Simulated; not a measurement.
# FeGe (P6/mmm): equation of state

How stiff is FeGe in PBEsol, and what volume does it want? The cell is scaled to several volumes.

All numbers are computed with an electronic-structure code; they aren't measurements. Logs are shortened: lines on timing, memory, paths and dates and some standing lists are left out, and cuts for length are marked.

### 1 Starting point

Symmetry: P6/mmm, No. 191, hexagonal system. The conventional cell has a = 4.998 Å, b = 4.998 Å, c = 4.116 Å, α = 90.00°, β = 90.00°, γ = 120.00°. Around Ge (site symmetry -6m2) lie 6 Fe at 2.51 Å and 3 Ge at 2.89 Å. Ge (site symmetry 6/mmm) is surrounded by 6 Fe at 2.50 Å. Fe (site symmetry mmm) is surrounded by 6 Ge at 2.50 to 2.51 Å and 4 Fe at 2.50 Å.

The cell is a database's computed one.

### 2 Equation of state, PBEsol, collinear spin, ferromagnetic start

Potentials or basis: all-electron LAPW, scalar-relativistic.

No new run: the results of the series are fitted here.

What came out:

| Quantity | Value |
| --- | --- |
| Equilibrium volume | 13.83 Å³/atom (rough: see the caveat) |
| Bulk modulus at fixed shape and positions | 178 GPa (rough) |

Energy against volume, from the lowest point:
```tsv
volume (Å³/atom)	energy (meV/atom)
13.947	0.00
14.244	5.97
14.540	17.55
14.837	34.09
15.134	54.96
15.431	79.50
15.727	106.91
```

Caveat: the minimum lies near or beyond the end of the volumes run; the cell was scaled at fixed shape and fractional positions, which overstates the stiffness of a crystal with free parameters, most of all of layers and chains.

Run time: the PBEsol equation of state behind this (6 atoms in its input) needed 6.3 min of wall time on 4 threads of Arm Neoverse V1. The host was shared, so the time is rough. The program was a development build.
